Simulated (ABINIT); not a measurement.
# AlP (F-43m) in ABINIT: further runs

One crystal, AlP, is run at these levels: PBE, PBE+D3, PBE+D3(BJ), PBE+D2; tasks: equation of state.

Everything below comes from runs of ABINIT 10.8.3 (patched build). Logs are shortened: lines on timing, memory, paths and dates and some standing lists are left out, and cuts for length are marked. The log counts tension as positive stress, the text compression.

### Step 1. The crystal as given

It takes space group F-43m (No. 216, cubic). Conventional cell: a = 5.451 Å, b = 5.451 Å, c = 5.451 Å, α = 90.00°, β = 90.00°, γ = 90.00°. P (site symmetry -43m) has 4 Al at 2.36 Å as nearest neighbours. Al (site symmetry -43m) is surrounded by 4 P at 2.36 Å.

### Step 2. Equation of state, PBE

run.abi reads:

```
# Datasets: one volume each
ndtset 7
getwfk -1
scalecart1 3*0.9795861087
scalecart2 3*0.9864848297
scalecart3 3*0.9932883884
scalecart4 3*1.0000000000
scalecart5 3*1.0066227096
scalecart6 3*1.0131594038
scalecart7 3*1.0196128224

# Pseudopotentials
pp_dirpath "./"
pseudos "P.GGA_PBE-JTH.xml, Al.GGA_PBE-JTH.xml"

# Structure
acell 3.8544390642 3.8544390642 3.8544390642 Angstrom
rprim
     0.0000000000     0.7071067812     0.7071067812
     0.7071067812     0.0000000000     0.7071067812
     0.7071067812     0.7071067812     0.0000000000
ntypat 2
znucl 15 13
natom 2
typat 1 2
xred
     0.7500000000     0.7500000000     0.7500000000
     0.0000000000     0.0000000000     0.0000000000

# Plane-wave basis
ecut 20.0
pawecutdg 40.0
pawxcdev 0

# k points
kptopt 1
ngkpt 8 8 8
nshiftk 1
shiftk 0.0 0.0 0.0

# Exchange and correlation
ixc 11

# Bands and occupations
nband 8
occopt 3
tsmear 0.05 eV

# SCF cycle
nstep 100
tolvrs 1.0e-9

# Output
iomode 3
prtwf 1
prtden 0
prteig 0
prtebands 0
enunit 2
```

Potentials or basis: JTH PAW PBE v2.0.

Started as:

```sh
> abinit run.abi > log 2>&1
```

run.abo:

```text
.Version 10.8.3 of ABINIT
 DATASET    1 : space group F-4 3 m (#216); Bravais cF (face-center cubic)
================================================================================
 Values of the parameters that define the memory need for DATASET  1.
     intxc =       0    ionmov =       0      iscf =      17    lmnmax =       8
     lnmax =       4     mgfft =      30  mpssoang =       2    mqgrid =    3001
     natom =       2  nloc_mem =       2    nspden =       1   nspinor =       1
    nsppol =       1      nsym =      24    n1xccc =       1    ntypat =       2
    occopt =       3   xclevel =       2
       mpw =        1121          nfft =       27000          nkpt =          29
 PAW method is used; the additional fine FFT grid is defined by:
   mgfftf=        45    nfftf =     91125
================================================================================
================================================================================
[... 71 lines left out ...]
 DATASET    7 : space group F-4 3 m (#216); Bravais cF (face-center cubic)
================================================================================
 Values of the parameters that define the memory need for DATASET  7.
     intxc =       0    ionmov =       0      iscf =      17    lmnmax =       8
     lnmax =       4     mgfft =      30  mpssoang =       2    mqgrid =    3001
     natom =       2  nloc_mem =       2    nspden =       1   nspinor =       1
    nsppol =       1      nsym =      24    n1xccc =       1    ntypat =       2
    occopt =       3   xclevel =       2
       mpw =        1254          nfft =       27000          nkpt =          29
 PAW method is used; the additional fine FFT grid is defined by:
   mgfftf=        45    nfftf =     91125
================================================================================
================================================================================

--------------------------------------------------------------------------------
------------- Echo of variables that govern the present computation ------------
--------------------------------------------------------------------------------
 -outvars: echo values of preprocessed input variables --------
            acell      7.2838342003E+00  7.2838342003E+00  7.2838342003E+00 Bohr
              amu      3.09737620E+01  2.69815390E+01
             ecut      2.00000000E+01 Hartree
           enunit           2
           getwfk          -1
              ixc          11
           jdtset        1    2    3    4    5    6    7
         kptrlatt        8    0    0      0    8    0      0    0    8
          kptrlen1     5.70811424E+01
          kptrlen2     5.74831355E+01
          kptrlen3     5.78795835E+01
          kptrlen4     5.82706736E+01
          kptrlen5     5.86565834E+01
          kptrlen6     5.90374809E+01
          kptrlen7     5.94135260E+01
            natom           2
            nband           8
           ndtset           7
            ngfft          30      30      30
          ngfftdg          45      45      45
             nkpt          29
            nstep         100
             nsym          24
           ntypat           2
           occopt           3
        pawecutdg      4.00000000E+01 Hartree
         pawxcdev           0
           prtden           0
        prtebands           0
           prteig           0
            rprim1     0.0000000000E+00  6.9267198023E-01  6.9267198023E-01
                       6.9267198023E-01  0.0000000000E+00  6.9267198023E-01
                       6.9267198023E-01  6.9267198023E-01  0.0000000000E+00
            rprim2     0.0000000000E+00  6.9755011263E-01  6.9755011263E-01
                       6.9755011263E-01  0.0000000000E+00  6.9755011263E-01
                       6.9755011263E-01  6.9755011263E-01  0.0000000000E+00
            rprim3     0.0000000000E+00  7.0236095512E-01  7.0236095512E-01
                       7.0236095512E-01  0.0000000000E+00  7.0236095512E-01
                       7.0236095512E-01  7.0236095512E-01  0.0000000000E+00
            rprim4     0.0000000000E+00  7.0710678120E-01  7.0710678120E-01
                       7.0710678120E-01  0.0000000000E+00  7.0710678120E-01
                       7.0710678120E-01  7.0710678120E-01  0.0000000000E+00
            rprim5     0.0000000000E+00  7.1178974407E-01  7.1178974407E-01
                       7.1178974407E-01  0.0000000000E+00  7.1178974407E-01
                       7.1178974407E-01  7.1178974407E-01  0.0000000000E+00
            rprim6     0.0000000000E+00  7.1641188486E-01  7.1641188486E-01
                       7.1641188486E-01  0.0000000000E+00  7.1641188486E-01
                       7.1641188486E-01  7.1641188486E-01  0.0000000000E+00
            rprim7     0.0000000000E+00  7.2097514092E-01  7.2097514092E-01
                       7.2097514092E-01  0.0000000000E+00  7.2097514092E-01
                       7.2097514092E-01  7.2097514092E-01  0.0000000000E+00
          spgroup         216
           tolvrs      1.00000000E-09
           tsmear      1.83746611E-03 Hartree
            typat      1  2
           useylm           1
           xangst1     4.0047929089E+00  4.0047929089E+00  4.0047929089E+00
                       0.0000000000E+00  0.0000000000E+00  0.0000000000E+00
           xangst2     4.0329966050E+00  4.0329966050E+00  4.0329966050E+00
                       0.0000000000E+00  0.0000000000E+00  0.0000000000E+00
           xangst3     4.0608112539E+00  4.0608112539E+00  4.0608112539E+00
                       0.0000000000E+00  0.0000000000E+00  0.0000000000E+00
           xangst4     4.0882500000E+00  4.0882500000E+00  4.0882500000E+00
                       0.0000000000E+00  0.0000000000E+00  0.0000000000E+00
           xangst5     4.1153252925E+00  4.1153252925E+00  4.1153252925E+00
                       0.0000000000E+00  0.0000000000E+00  0.0000000000E+00
           xangst6     4.1420489326E+00  4.1420489326E+00  4.1420489326E+00
                       0.0000000000E+00  0.0000000000E+00  0.0000000000E+00
           xangst7     4.1684321212E+00  4.1684321212E+00  4.1684321212E+00
                       0.0000000000E+00  0.0000000000E+00  0.0000000000E+00
            xcart1     7.5679617888E+00  7.5679617888E+00  7.5679617888E+00
                       0.0000000000E+00  0.0000000000E+00  0.0000000000E+00
            xcart2     7.6212590503E+00  7.6212590503E+00  7.6212590503E+00
                       0.0000000000E+00  0.0000000000E+00  0.0000000000E+00
            xcart3     7.6738211189E+00  7.6738211189E+00  7.6738211189E+00
                       0.0000000000E+00  0.0000000000E+00  0.0000000000E+00
            xcart4     7.7256728343E+00  7.7256728343E+00  7.7256728343E+00
                       0.0000000000E+00  0.0000000000E+00  0.0000000000E+00
            xcart5     7.7768377219E+00  7.7768377219E+00  7.7768377219E+00
                       0.0000000000E+00  0.0000000000E+00  0.0000000000E+00
            xcart6     7.8273380827E+00  7.8273380827E+00  7.8273380827E+00
                       0.0000000000E+00  0.0000000000E+00  0.0000000000E+00
            xcart7     7.8771950835E+00  7.8771950835E+00  7.8771950835E+00
                       0.0000000000E+00  0.0000000000E+00  0.0000000000E+00
             xred      7.5000000000E-01  7.5000000000E-01  7.5000000000E-01
                       0.0000000000E+00  0.0000000000E+00  0.0000000000E+00
            znucl       15.00000   13.00000

================================================================================

 chkinp: Checking input parameters for consistency, jdtset=   1.

 chkinp: Checking input parameters for consistency, jdtset=   2.

 chkinp: Checking input parameters for consistency, jdtset=   3.

 chkinp: Checking input parameters for consistency, jdtset=   4.
[... 31 lines left out ...]
 getcut: wavevector=  0.0000  0.0000  0.0000  ngfft=  30  30  30
         ecut(hartree)=     20.000   => boxcut(ratio)=   2.09084

 Fine grid specifications (used for densities):

 getcut: wavevector=  0.0000  0.0000  0.0000  ngfft=  45  45  45
         ecut(hartree)=     40.000   => boxcut(ratio)=   2.16598

--- Pseudopotential description ------------------------------------------------
- pspini: atom type   1  psp file is ./P.GGA_PBE-JTH.xml
 Pseudopotential format is: paw10
 basis_size (lnmax)=  4 (lmn_size=  8), orbitals=   0   0   1   1
 Spheres core radius: rc_sph= 1.60765221
 Shapefunction is SIN type: shapef(r)=[sin(pi*r/rshp)/(pi*r/rshp)]**2
 Radius for shape functions =  1.60765221
 Compensation charge density is not taken into account in XC energy/potential

- pspini: atom type   2  psp file is ./Al.GGA_PBE-JTH.xml
 Pseudopotential format is: paw10
 basis_size (lnmax)=  4 (lmn_size=  8), orbitals=   0   0   1   1
 Spheres core radius: rc_sph= 1.90363307
 Shapefunction is SIN type: shapef(r)=[sin(pi*r/rshp)/(pi*r/rshp)]**2
 Radius for shape functions =  1.60786206
 Compensation charge density is not taken into account in XC energy/potential

  -2.56633171E+01                                ecore*ucvol(ha*bohr**3)
--------------------------------------------------------------------------------

[... 7 lines left out ...]

     iter   Etot(hartree)      deltaE(h)  residm     nres2
 ETOT  1  -8.8142239116155    -8.814E+00 3.236E-02 5.078E+00
 ETOT  2  -8.8146366770632    -4.128E-04 1.994E-03 6.913E-01
 ETOT  3  -8.8138935194358     7.432E-04 1.099E-03 2.783E-02
 ETOT  4  -8.8139925705204    -9.905E-05 6.254E-04 2.979E-03
 ETOT  5  -8.8140205348497    -2.796E-05 1.571E-04 1.273E-04
 ETOT  6  -8.8140205726692    -3.782E-08 7.531E-05 9.482E-06
 ETOT  7  -8.8140207121773    -1.395E-07 1.808E-05 3.126E-07
 ETOT  8  -8.8140207147899    -2.613E-09 8.831E-06 1.846E-08
 ETOT  9  -8.8140207149227    -1.328E-10 2.136E-06 3.385E-09
 ETOT 10  -8.8140207149507    -2.802E-11 1.062E-06 3.290E-10
[... 1238 lines left out ...]
 Cartesian components of stress tensor (hartree/bohr^3)
  sigma(1 1)=  7.32924880E-05  sigma(3 2)=  0.00000000E+00
  sigma(2 2)=  7.32924880E-05  sigma(3 1)=  0.00000000E+00
  sigma(3 3)=  7.32924880E-05  sigma(2 1)=  0.00000000E+00

-Cartesian components of stress tensor (GPa)         [Pressure= -2.1563E+00 GPa]
- sigma(1 1)=  2.15633944E+00  sigma(3 2)=  0.00000000E+00
- sigma(2 2)=  2.15633944E+00  sigma(3 1)=  0.00000000E+00
- sigma(3 3)=  2.15633944E+00  sigma(2 1)=  0.00000000E+00

== END DATASET(S) ==============================================================
================================================================================

 -outvars: echo values of variables after computation  --------
            acell      7.2838342003E+00  7.2838342003E+00  7.2838342003E+00 Bohr
           etotal1    -8.8140207150E+00
           etotal2    -8.8155318122E+00
           etotal3    -8.8166143950E+00
           etotal4    -8.8173096450E+00
           etotal5    -8.8176537225E+00
           etotal6    -8.8176798450E+00
           etotal7    -8.8174192930E+00
            fcart1    -5.0033713842E-30  1.6677904614E-30  1.6677904614E-30
                       5.0033713842E-30 -1.6677904614E-30 -1.6677904614E-30
            fcart2    -2.4841908142E-30  8.2806360473E-31  7.4525724426E-30
                       2.4841908142E-30 -8.2806360473E-31 -7.4525724426E-30
            fcart3     3.2895670326E-30  1.6447835163E-29 -9.8687010979E-30
                      -3.2895670326E-30 -1.6447835163E-29  9.8687010979E-30
            fcart4    -2.4506165523E-30  8.1687218410E-31  8.1687218410E-31
                       2.4506165523E-30 -8.1687218410E-31 -8.1687218410E-31
            fcart5    -1.2172468041E-29  4.0574893468E-30  4.0574893468E-30
                       1.2172468041E-29 -4.0574893468E-30 -4.0574893468E-30
            fcart6    -8.0626225353E-30 -1.6125245071E-30  1.1287671549E-29
                       8.0626225353E-30  1.6125245071E-30 -1.1287671549E-29
            fcart7    -3.2046367647E-30  3.2046367647E-30 -3.2046367647E-30
                       3.2046367647E-30 -3.2046367647E-30  3.2046367647E-30
            rprim1     0.0000000000E+00  6.9267198023E-01  6.9267198023E-01
[... 30 lines left out ...]
           strten6     2.3438740782E-05  2.3438740782E-05  2.3438740782E-05
                       0.0000000000E+00  0.0000000000E+00  0.0000000000E+00
           strten7     7.3292487996E-05  7.3292487996E-05  7.3292487996E-05
                       0.0000000000E+00  0.0000000000E+00  0.0000000000E+00
           xangst1     4.0047929089E+00  4.0047929089E+00  4.0047929089E+00
                       0.0000000000E+00  0.0000000000E+00  0.0000000000E+00
           xangst2     4.0329966050E+00  4.0329966050E+00  4.0329966050E+00
                       0.0000000000E+00  0.0000000000E+00  0.0000000000E+00
           xangst3     4.0608112539E+00  4.0608112539E+00  4.0608112539E+00
                       0.0000000000E+00  0.0000000000E+00  0.0000000000E+00
           xangst4     4.0882500000E+00  4.0882500000E+00  4.0882500000E+00
                       0.0000000000E+00  0.0000000000E+00  0.0000000000E+00
           xangst5     4.1153252925E+00  4.1153252925E+00  4.1153252925E+00
                       0.0000000000E+00  0.0000000000E+00  0.0000000000E+00
           xangst6     4.1420489326E+00  4.1420489326E+00  4.1420489326E+00
                       0.0000000000E+00  0.0000000000E+00  0.0000000000E+00
           xangst7     4.1684321212E+00  4.1684321212E+00  4.1684321212E+00
                       0.0000000000E+00  0.0000000000E+00  0.0000000000E+00
             xred      7.5000000000E-01  7.5000000000E-01  7.5000000000E-01
                       0.0000000000E+00  0.0000000000E+00  0.0000000000E+00
 Calculation completed.
```

Run time: 51 s. Hardware: 1 thread of Arm Neoverse V1, shared host; peak memory 0.13 GiB.

What came out:

- Equilibrium volume: 20.89 Å³/atom
- Bulk modulus: 83 GPa
- Pressure derivative of the bulk modulus: 4.1

Energy against volume, from the lowest point:
```tsv
volume (Å³/atom)	energy (meV/atom)
19.031	49.79
19.436	29.23
19.841	14.50
20.246	5.04
20.651	0.36
21.056	0.00
21.461	3.54
```

Caveat: pressures at fixed basis lie under the slope of the energies. Zero-point motion and thermal expansion aren't in these numbers.

### Step 3. Equation of state, PBE+D3

run.abi: that of step 2 with these lines changed.

```diff
@@ -42,2 +42,3 @@
 ixc 11
+vdw_xc 6
```

Potentials or basis: JTH PAW PBE v2.0.

Started as:

```sh
> abinit run.abi > log 2>&1
```

Run time: 52 s. Hardware: 1 thread of Arm Neoverse V1, shared host; peak memory 0.13 GiB.

Results (log left out):

```yaml
Equilibrium_volume: 20.56 Å³/atom
Bulk_modulus: 86 GPa
Pressure_derivative_of_the_bulk_modulus: 4.1
```

Energy against volume, from the lowest point:
```csv
volume (Å³/atom),energy (meV/atom)
19.031,34.50
19.436,17.92
19.841,7.00
20.246,1.18
20.651,0.00
21.056,3.01
21.461,9.78
```

Caveat: pressures at fixed basis lie under the slope of the energies.

### Step 4. Equation of state, PBE+D3(BJ)

run.abi: that of step 3 with these lines changed.

```diff
@@ -42,3 +42,3 @@
 ixc 11
-vdw_xc 6
+vdw_xc 7
```

Started as:

```sh
> abinit run.abi > log 2>&1
```

Wall time 53 s (1 thread of Arm Neoverse V1, shared host); peak memory 0.13 GiB.

The run converged. Its results:

| Item | Value |
| --- | --- |
| Equilibrium volume | 20.27 Å³/atom |
| Bulk modulus | 89 GPa |
| Pressure derivative of the bulk modulus | 4.1 |

Energy against volume, from the lowest point:
| volume (Å³/atom) | energy (meV/atom) |
| --- | --- |
| 19.031 | 23.26 |
| 19.436 | 10.14 |
| 19.841 | 2.56 |
| 20.246 | 0.00 |
| 20.651 | 1.96 |
| 21.056 | 8.02 |
| 21.461 | 17.74 |

Caveat: pressures at fixed basis lie under the slope of the energies.

### Step 5. Equation of state, PBE+D2

run.abi: that of step 4 with these lines changed.

```diff
@@ -42,3 +42,3 @@
 ixc 11
-vdw_xc 7
+vdw_xc 5
```

Potentials or basis: JTH PAW PBE v2.0.

Started as:

```sh
> abinit run.abi > log 2>&1
```

run.abo:

```text
.Version 10.8.3 of ABINIT
 DATASET    1 : space group F-4 3 m (#216); Bravais cF (face-center cubic)
================================================================================
 Values of the parameters that define the memory need for DATASET  1.
     intxc =       0    ionmov =       0      iscf =      17    lmnmax =       8
     lnmax =       4     mgfft =      30  mpssoang =       2    mqgrid =    3001
     natom =       2  nloc_mem =       2    nspden =       1   nspinor =       1
    nsppol =       1      nsym =      24    n1xccc =       1    ntypat =       2
    occopt =       3   xclevel =       2
       mpw =        1121          nfft =       27000          nkpt =          29
 PAW method is used; the additional fine FFT grid is defined by:
   mgfftf=        45    nfftf =     91125
================================================================================
================================================================================
[... 71 lines left out ...]
 DATASET    7 : space group F-4 3 m (#216); Bravais cF (face-center cubic)
[... 1474 lines left out ...]
                       1.6337443682E-30  1.6337443682E-30 -4.9012331046E-30
            fcart5    -8.1149786937E-31  8.9264765630E-30 -4.0574893468E-30
                       8.1149786937E-31 -8.9264765630E-30  4.0574893468E-30
[... 38 lines left out ...]
                       0.0000000000E+00  0.0000000000E+00  0.0000000000E+00
           xangst1     4.0047929089E+00  4.0047929089E+00  4.0047929089E+00
                       0.0000000000E+00  0.0000000000E+00  0.0000000000E+00
           xangst2     4.0329966050E+00  4.0329966050E+00  4.0329966050E+00
                       0.0000000000E+00  0.0000000000E+00  0.0000000000E+00
           xangst3     4.0608112539E+00  4.0608112539E+00  4.0608112539E+00
                       0.0000000000E+00  0.0000000000E+00  0.0000000000E+00
           xangst4     4.0882500000E+00  4.0882500000E+00  4.0882500000E+00
                       0.0000000000E+00  0.0000000000E+00  0.0000000000E+00
           xangst5     4.1153252925E+00  4.1153252925E+00  4.1153252925E+00
                       0.0000000000E+00  0.0000000000E+00  0.0000000000E+00
           xangst6     4.1420489326E+00  4.1420489326E+00  4.1420489326E+00
                       0.0000000000E+00  0.0000000000E+00  0.0000000000E+00
           xangst7     4.1684321212E+00  4.1684321212E+00  4.1684321212E+00
                       0.0000000000E+00  0.0000000000E+00  0.0000000000E+00
             xred      7.5000000000E-01  7.5000000000E-01  7.5000000000E-01
                       0.0000000000E+00  0.0000000000E+00  0.0000000000E+00
 Calculation completed.
```

Run time: 52 s. Hardware: 1 thread of Arm Neoverse V1, shared host; peak memory 0.13 GiB.

Results:

- Equilibrium volume: 20.15 Å³/atom
- Bulk modulus: 89 GPa
- Pressure derivative of the bulk modulus: 4.3

Energy against volume, from the lowest point:
```
volume (Å³/atom)  energy (meV/atom)
          19.031              19.01
          19.436               7.37
          19.841               1.22
          20.246               0.00
          20.651               3.21
          21.056              10.40
          21.461              21.16
```

Caveat: pressures at fixed basis lie under the slope of the energies.

### Step 6. Overview

| level | V0 of scaled cells (Å³/atom) | B0 (GPa) |
| --- | --- | --- |
| PBE | 20.89 | 83 |
| PBE+D3 | 20.56 | 86 |
| PBE+D3(BJ) | 20.27 | 89 |
| PBE+D2 | 20.15 | 89 |

Alike in all rows: task equation of state; potentials or basis JTH PAW PBE v2.0; no spin polarisation; cell as given; k mesh 8 × 8 × 8; cutoff (eV) 544; smearing fermi-dirac 0.05 eV.

Caveats: pressures at fixed basis lie under the slope of the energies.

Absolute energies hang on the potentials; compare differences alone.
